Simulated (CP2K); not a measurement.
Crystal: TiAu.

```
Au Ti
1.0
     3.25400    0.00000    0.00000
     0.00000    3.25400    0.00000
     0.00000    0.00000    3.25400
Au Ti
1 1
Direct
  0.00000 0.00000 0.00000
  0.50000 0.50000 0.50000
```

Measurements of this composition are mostly on another form, of space group No. 51.

| Item | Value |
| --- | --- |
| Program | CP2K 2026.2 |
| Task | single point |
| Functional | PBE |
| Potentials or basis | POTENTIAL_UZH Au GTH-PBE-q11, Ti GTH-PBE-q12; TZVP-MOLOPT-PBE-GTH basis |
| Density cutoff | 6803 eV |
| k mesh | 8 × 8 × 8 |
| Occupations | fermi-dirac, width 0.05 eV |
| Spin | no spin polarisation |

On this cell: pressure 3.3 GPa; largest force zero by symmetry; band gap on the k mesh none (metal or under the smearing width).

The same run follows on a disturbed copy (atoms moved at random, drawn with an rms of 0.05 Å):

```xyz
2
Lattice="3.2540 0.0000 0.0000 0.0000 3.2540 0.0000 0.0000 0.0000 3.2540" Properties=species:S:1:pos:R:3 pbc="T T T"
Au    0.0138   -0.0448    0.0241
Ti    1.6522    1.6364    1.6327
```

Task: What changes?

Result: The energy (extrapolated to zero smearing) moves by +2.6 meV/atom; pressure 3.4 GPa; largest force 0.179 eV/Å; band gap on the k mesh none (metal or under the smearing width).

Forces on the atoms (eV/Å):
```
Au   0.035  0.166 -0.057
Ti  -0.032 -0.163  0.059
```

Stress tensor (GPa, compression positive):
```
 3.47  0.04 -0.01
 0.04  3.41 -0.06
-0.01 -0.06  3.45
```

Caveats: the basis of atomic orbitals isn't converged, which shifts pressures, moduli and gaps.

Timing: of two timed runs behind this (PBE single point; inputs of 2 atoms), the shorter took 85 s of wall time and the longer 2.1 min, on one thread of Intel Xeon Platinum 8488C (Sapphire Rapids). Launch command: `OMP_NUM_THREADS=1 cp2k.psmp -i tiau_scf.inp -o tiau_scf.out`. The hosts were shared, so the times are rough.
